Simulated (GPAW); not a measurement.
Here is a GPAW 26.7.0 calculation.

The input run.py:

```python
from ase import Atoms
from ase.dft.bandgap import bandgap
from ase.io import write
from ase.units import GPa
from gpaw import GPAW, PW

atoms = Atoms(['Te', 'Te', 'Mg', 'Mg'],
              cell=[[4.52, 0.0, 0.0],
                    [-2.26, 3.9144348251, 0.0],
                    [0.0, 0.0, 7.33]],
              scaled_positions=[[0.6666666667, 0.3333333333, 0.885],
                                [0.3333333333, 0.6666666667, 0.385],
                                [0.6666666667, 0.3333333333, 0.5],
                                [0.3333333333, 0.6666666667, 0.0]],
              pbc=True)

calc = GPAW(mode=PW(600),
            xc='PBE',
            kpts={'size': (6, 6, 3), 'gamma': True},
            occupations={'name': 'fermi-dirac', 'width': 0.05},
            nbands=28,
            maxiter=120,
            txt='gpaw.txt')
atoms.calc = calc
energy = atoms.get_potential_energy()
forces = atoms.get_forces()
stress = atoms.get_stress()
calc.write('gs.gpw')
write('result.traj', atoms)
print(f'Energy: {energy:.6f} eV')
print('Forces (eV/A):')
print(forces.round(4))
print('Stress (GPa):', (stress / GPa).round(3))
print('Fermi level:', round(calc.get_fermi_level(), 4), 'eV')
print(f'Gap: {bandgap(calc)[0]:.4f} eV, direct: {bandgap(calc, direct=True)[0]:.4f} eV')
```

Potentials or basis: GPAW PAW data sets (gpaw-data 1.2.1), pw.

Command:

```bash
$ OMP_NUM_THREADS=1 python run.py
```

Task: Predict the largest force.

Result: 0.235 eV/Å.

Task: Predict the pressure.

Result: 2.3 GPa.

Task: Predict the band gap on the k mesh.

Result: 2.57 eV, direct.

Stress tensor (GPa, compression positive):
```
2.81 0.00 0.00
0.00 2.81 0.00
0.00 0.00 1.43
```

Caveat: the cutoff is short for stress and forces, so pressures can be off by a GPa or more; spin-orbit coupling is left out, which moves the levels of the heavy elements; an odd mesh through Γ misses points on the zone boundary, where band edges often lie. A hybrid or GW would open this gap; PBE tends to underestimate it.

Timing: a run of the PBE single point behind this (4 atoms in its input) took 26 s (wall time) on one thread of Intel Xeon Platinum 8488C (Sapphire Rapids). The host was shared with other jobs, which can slow a run.
